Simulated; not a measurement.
# Quadrupolar parameters in TaNO

The cell is an entry of the Crystallography Open Database (COD) whose atoms were relaxed with PBE, the cell held.

Space group P2_1/c (No. 14); a = 4.9900, b = 5.0500, c = 5.2000 Å, β = 99.80°.

```csv
site,Wyckoff,site symmetry,x,y,z
Ta,4e,1,0.2938,0.0456,0.2159
N,4e,1,0.4428,0.7559,0.4798
O,4e,1,0.0621,0.3258,0.3467
```

One atom of each set is listed.

All values are calculated (DFT, r2SCAN, plane waves and PAW, scalar-relativistic, 500 eV cutoff, Γ-centred 6×6×6 k-points, Fermi–Dirac smearing 0.02 eV), not measured.

C_Q = eQV_zz/h, which is 24.18 MHz for Q = 1 b and V_zz = 10²¹ V/m²; η = (V_xx − V_yy)/V_zz. ν_Q = 3|C_Q|/[2I(2I − 1)].

¹⁸¹Ta: I = 7/2, Q = 3170 mb; ¹⁴N: I = 1, Q = 20.44 mb; 17O: I = 5/2, Q = -25.58 mb. Q values from Pyykkö, Mol. Phys. 116, 1328 (2018).

(1) Which values are expected at the nuclei?

Results:

(1) 

| site | atoms | first shell | C_Q (MHz) | η | ν_Q (MHz) |
| --- | --- | --- | --- | --- | --- |
| Ta | 4 | 3 O at 2.02–2.16 Å, 4 N at 2.06–2.17 Å | -1005 | 0.81 | 71.8 |
| N | 4 | 4 Ta at 2.06–2.17 Å | 0.541 | 0.52 | 0.811 |
| O | 4 | 3 Ta at 2.02–2.16 Å | 1.91 | 0.90 | 0.287 |

Without spin–orbit coupling the gradients at and beside Ta can be off by some per cent, at some sites by more. With these PAW files V_zz is typically within 2 to 3 % of all-electron values, but misses above 10 % occur on Ta.

The run took 33 s of wall time (1.9 min of CPU time) and 1.2 GiB at its peak, on 4 threads of Intel Xeon Platinum 8259CL CPU @ 2.50GHz (Skylake/Cascade Lake) (x86_64; 16 cores open to the job, memory cap 8.0 GiB, no GPU), a shared host with a load of 0.7 a core.
